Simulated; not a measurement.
## LiSbWO6: do the settings matter for the field gradients?

This input was run with an electronic-structure code:

```yaml
crystal:
  lattice:
    - [4.6664, 0.0, 0.0]
    - [0.0, 17.4435, 0.0]
    - [0.0, 0.0, 4.9941]
  atoms:
    - { symbol: Li, position: [0.0, 0.0569, 0.25] }
    - { symbol: Li, position: [0.5, 0.4431, 0.75] }
    - { symbol: Li, position: [0.0, 0.9431, 0.75] }
    - { symbol: Li, position: [0.5, 0.5569, 0.25] }
    - { symbol: Sb, position: [0.0, 0.7184, 0.25] }
    - { symbol: Sb, position: [0.5, 0.7816, 0.75] }
    - { symbol: Sb, position: [0.0, 0.2816, 0.75] }
    - { symbol: Sb, position: [0.5, 0.2184, 0.25] }
    - { symbol: W, position: [0.0, 0.398, 0.25] }
    - { symbol: W, position: [0.5, 0.102, 0.75] }
    - { symbol: W, position: [0.0, 0.602, 0.75] }
    - { symbol: W, position: [0.5, 0.898, 0.25] }
    - { symbol: O, position: [0.2146, 0.3652, 0.5684] }
    - { symbol: O, position: [0.2854, 0.1348, 0.0684] }
    - { symbol: O, position: [0.7146, 0.1348, 0.4316] }
    - { symbol: O, position: [0.7854, 0.3652, 0.9316] }
    - { symbol: O, position: [0.7854, 0.6348, 0.4316] }
    - { symbol: O, position: [0.7146, 0.8652, 0.9316] }
    - { symbol: O, position: [0.2854, 0.8652, 0.5684] }
    - { symbol: O, position: [0.2146, 0.6348, 0.0684] }
    - { symbol: O, position: [0.2379, 0.0413, 0.6065] }
    - { symbol: O, position: [0.2621, 0.4587, 0.1065] }
    - { symbol: O, position: [0.7379, 0.4587, 0.3935] }
    - { symbol: O, position: [0.7621, 0.0413, 0.8935] }
    - { symbol: O, position: [0.7621, 0.9587, 0.3935] }
    - { symbol: O, position: [0.7379, 0.5413, 0.8935] }
    - { symbol: O, position: [0.2621, 0.5413, 0.6065] }
    - { symbol: O, position: [0.2379, 0.9587, 0.1065] }
    - { symbol: O, position: [0.2562, 0.2069, 0.5755] }
    - { symbol: O, position: [0.2438, 0.2931, 0.0755] }
    - { symbol: O, position: [0.7562, 0.2931, 0.4245] }
    - { symbol: O, position: [0.7438, 0.2069, 0.9245] }
    - { symbol: O, position: [0.7438, 0.7931, 0.4245] }
    - { symbol: O, position: [0.7562, 0.7069, 0.9245] }
    - { symbol: O, position: [0.2438, 0.7069, 0.5755] }
    - { symbol: O, position: [0.2562, 0.7931, 0.0755] }
kpoints:
  mp_grid: { grid: [5, 2, 5] }
scf:
  occupations: { method: fermi_dirac, width: 0.02 }
  max_iter: 60
hamiltonian:
  xc: pbe
  pseudopotentials: { kind: paw }
  hubbard: { sites: [{ species: W, l: d, u_eff: 20.0 }] }
output:
  forces: true
  stress: true
  populations: true
  efg:
    quadrupole_moments_barn: { Li: -0.0401, Sb: -0.543, O: -0.02558 }
    contact_densities: true
```

```sh
dft run input.yaml --threads 1 --pin off --max-ram 3072MiB --backend cpu --events-out ev --progress --plain --runs-dir out
```

It converged. Of its output the block on the nuclei alone is shown, without the SCF iterations, energies, forces and stress (one atom of each set):

```
--- PAW observables at the nuclei: V_zz in 10²¹ V/m², potentials from the cell's mean, atoms counted from 1 ---
  atom   1  Li V_zz =    +0.037090   η = 0.2605   by run symmetry: allowed   C_q = -0.0360 MHz
            electrostatic potential = -174.664665 V   contact ρ = 94.382257 e/Å³
  atom   5  Sb V_zz =    +6.864224   η = 0.6233   by run symmetry: allowed   C_q = -90.1251 MHz
            electrostatic potential = -8407.574713 V   contact ρ = 1349942.223878 e/Å³
  atom   9  W  V_zz =   -27.054996   η = 0.8621   by run symmetry: allowed
            electrostatic potential = -14798.753736 V   contact ρ = 8822277.628973 e/Å³
  atom  13  O  V_zz =    -8.763433   η = 0.9272   by run symmetry: allowed   C_q = +5.4204 MHz
            electrostatic potential = -625.821404 V   contact ρ = 2157.580180 e/Å³
  atom  21  O  V_zz =    +6.733382   η = 0.7777   by run symmetry: allowed   C_q = -4.1647 MHz
            electrostatic potential = -626.667887 V   contact ρ = 2158.518056 e/Å³
  atom  29  O  V_zz =   -11.206765   η = 0.8927   by run symmetry: allowed   C_q = +6.9316 MHz
            electrostatic potential = -624.675936 V   contact ρ = 2157.290174 e/Å³
```

(1) Can these gradients be trusted, and how do they compare with a run on standard settings?

Answers

(1) No. Against the standard input the change is `hamiltonian.hubbard`: not typed → {sites: [{species: W, l: d, u_eff: 20.0}]}; `scf.max_iter`: not typed → 60. A site carries the number of its first atom; V_zz in 10²¹ V/m².

```json
{"site": "Li", "V_zz standard": "0.010", "η standard": "0.35", "V_zz here": "0.037", "η here": "0.26"}
{"site": "Sb", "V_zz standard": "5.36", "η standard": "0.89", "V_zz here": "6.86", "η here": "0.62"}
{"site": "W", "V_zz standard": "22.1", "η standard": "0.17", "V_zz here": "-27.1", "η here": "0.86"}
{"site": "O13", "V_zz standard": "-7.49", "η standard": "0.83", "V_zz here": "-8.76", "η here": "0.93"}
{"site": "O21", "V_zz standard": "2.03", "η standard": "0.29", "V_zz here": "6.73", "η here": "0.78"}
{"site": "O29", "V_zz standard": "-11.06", "η standard": "0.92", "V_zz here": "-11.21", "η here": "0.89"}
```

The largest change of V_zz along a kept axis is on Sb, from 5.36 to 6.86. The whole tensor moves most on W, by 15.69 along its most changed direction. In per cent, |V_zz| changes by +28 on Sb, +1 to +17 on O (all sites that start above 0.5, bar those whose gradient vanishes or changes sign or whose main axis turns by over 40°). Where |V_zz| stays above 0.1 and the axes keep their order, η moves most on Sb, from 0.89 to 0.62. On W, O21 the largest principal value lies along another axis in the second run, so the two V_zz can't be compared directly. Its pressure is 6 GPa, against 2 GPa in the reference run. SCF iterations: 8 and 19. The changed input holds an enormous U, so its numbers aren't properties of the crystal.

On the reference run: The largest force is 1.4 eV/Å, so the atoms aren't at the calculated equilibrium and relaxing them would move these values. Without spin–orbit coupling the gradients at and beside W can be off by some per cent, at some sites by more. With these PAW files V_zz is typically within 2 to 3 % of all-electron values, but misses above 10 % occur on Sb.

Of two timed runs behind this (inputs of 36 atoms), the shorter took 2.8 min of wall time and the longer 4.6 min, on one thread of Arm Neoverse V2. The hosts were shared with other jobs. The program was a development build.
